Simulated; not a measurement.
Structure: a 5-atom cell of MgAl2C2 (P-3m1) from a materials database, at its r2SCAN minimum. The symmetry is P-3m1 (No. 164, trigonal); a = 3.373 Å, c = 5.784 Å in the conventional setting, 11.40 Å³ an atom. Around Mg lie 6 C at 2.50 Å; around Al lie 4 C at 2.00–2.19 Å; around C lie 4 Al at 2.00–2.19 Å and 3 Mg at 2.50 Å.

```
CELL_PARAMETERS angstrom
3.37274 0.00000 0.00000
-1.68637 2.92088 0.00000
0.00000 0.00000 5.78418
ATOMIC_POSITIONS crystal
Mg 0.00000 0.00000 0.00000
Al 0.66667 0.33333 0.35054
Al 0.33333 0.66667 0.64946
C 0.33333 0.66667 0.27034
C 0.66667 0.33333 0.72966
```

The questions ask for values computed with a PAW code on this geometry. The values are computed, spin-unpolarised, and not measurements.

Task: Is there a gap with r2SCAN, and of what kind?

Result: The r2SCAN gap is indirect, 2.12 eV (K–Γ (0.76 of the way from K) to k = (0, -0.469, 1/3)), below the direct gap of 3.48 eV at k = (0, -0.469, 1/3).

Task: What does LDA give for the gap (12×12×4 mesh)?

Result: LDA gives an indirect gap of 1.72 eV, from K–Γ (0.76 of the way from K) to k = (0, -0.469, 1/3); the least direct gap is 3.00 eV at k = (0, 0.417, -1/4). The gap differs by -0.40 eV from r2SCAN's.

Task: What does HSE06 give for the gap (6×6×4 mesh)?

Result: The HSE06 gap is indirect, 2.49 eV (K–Γ (0.76 of the way from K) to k = (0, -0.469, 1/3)), below the direct gap of 3.92 eV at k = (0, 0.417, -1/4). The gap differs by +0.37 eV from r2SCAN's.

Task: How does the gap change from r2SCAN to DDH-PBE0 (6×6×4)?

Result: With DDH-PBE0 the valence top lies at K–Γ (0.76 of the way from K) and the conduction bottom at k = (0, -0.469, 1/3), 2.44 eV higher; the smallest vertical gap, at k = (0, 0.417, -1/4), is 3.82 eV. The share of exact exchange is 0.125. The gap differs by +0.32 eV from r2SCAN's.

Task: What does PBE0 give for the gap (6×6×4 mesh)?

Result: PBE0 gives an indirect gap of 3.17 eV, from K–Γ (0.76 of the way from K) to k = (0, -0.469, 1/3); the least direct gap is 4.62 eV at k = (0, 0.417, -1/4). The gap differs by +1.05 eV from r2SCAN's.

Task: What do these levels agree on?

Result: All these functionals give a gap of the same kind, indirect.

Where an edge lies off the special points, it is a point of the mesh or the k point where a search put PBE's edge or least direct gap, reused for the other functionals, whose own edges may lie a little apart.

Coordinates of k points refer to the reciprocal vectors of the primitive cell of the runs.

The meshes of the hybrids are coarse, so their gaps aren't converged to the digits shown.

PBE's own run along the path (1.78 eV) came before the search for the edges and missed one, so it isn't listed. Run but not listed, since they were read on a mesh alone, on too coarse a mesh, or into states of the vacuum: LC-ωPBE.

Time and hardware: 9 timed runs behind this (inputs of 5 atoms) took 0.87 to 38 s of wall time each (median 8.4 s), on 4 threads of Intel Xeon Platinum 8488C (Sapphire Rapids). Among them: LDA single point, 0.87 s; PBE band structure, 1 s; PBE relaxation, 1.8 s; r2SCAN relaxation, 8.4 s; PBE0 single point, 22 s; HSE06 single point, 22 s. Launch command: `dft run input.yaml --threads 4 --pin off --max-ram 5529MiB --backend cpu --events-out ev --progress --plain --runs-dir out`. The times give a sense of scale, and aren't a controlled comparison. The hosts were shared with other jobs. The program was a development build.
